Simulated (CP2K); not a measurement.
# TiTeSe under changes of volume

One of the cells (26.010 Å³/atom); the others are scaled copies at fixed shape and fractional positions:

```
Te Se Ti
1.0
     3.68513    0.00000    0.00000
    -1.84256    3.19141    0.00000
     0.00000    0.00000    6.63475
Te Se Ti
1 1 1
Direct
  0.66667 0.33333 0.25167
  0.33333 0.66667 0.76962
  0.00000 0.00000 0.97872
```

The cell comes from a database or a generator and needn't be the stable form of this composition.

| Property | Result |
| --- | --- |
| Program | CP2K 2026.2 |
| Functional | PBEsol |
| Potentials or basis | POTENTIAL_UZH Te GTH-PBE-q6, Se GTH-PBE-q6, Ti GTH-PBE-q12; TZVP-MOLOPT-PBE-GTH basis |
| Density cutoff | 6123 eV |
| k mesh | 8 × 8 × 4 |
| Occupations | fermi-dirac, width 0.05 eV |
| Spin | no spin polarisation |

```csv
volume (Å³/atom),energy over the lowest point (meV/atom),pressure (GPa),largest force (eV/Å)
24.449,11.10,3.4,0.849
24.970,2.92,1.7,0.616
25.490,0.00,0.1,0.399
26.010,1.83,-1.2,0.198
26.530,7.94,-2.5,0.108
27.050,?,?,?
27.571,31.33,-4.6,0.429
```

Q: What does the run at 27.050 Å³/atom give?

A: Energy over the lowest point 17.90 meV/atom; pressure -3.6 GPa; largest force 0.267 eV/Å.

Worked out: A Birch-Murnaghan fit of order 3 (a polynomial in V^(-2/3)) to the other rows has its minimum at 25.54 Å³/atom with B0 = V·E''(V) = 71 GPa and B' = 4.1 at fixed shape and positions, which overstates the stiffness. It gives 17.88 meV/atom at 27.050 Å³/atom, against the run's 17.90, and -dE/dV = -3.6 GPa, against -3.6.

Energies are extrapolated to zero smearing.

Caveats: with these potentials and basis sets, volumes of gold and of layered tellurides can stand 1.5 % and more from those of plane-wave programs; the potentials were made for another functional, which shifts forces and pressure; this functional lacks dispersion, which binds the layers, so the pressure and a relaxed spacing across them are unreliable; the basis of atomic orbitals isn't converged, which shifts pressures, moduli and gaps.

Time and hardware: 7 timed runs behind this (PBEsol single point; inputs of 3 atoms) needed 64 to 89 s of wall time each (median 72 s), on one thread of AMD EPYC 7571. Launch command: `OMP_NUM_THREADS=1 cp2k.psmp -i titese_eos.inp -o titese_eos.out`. The hosts were shared, so the times are rough.
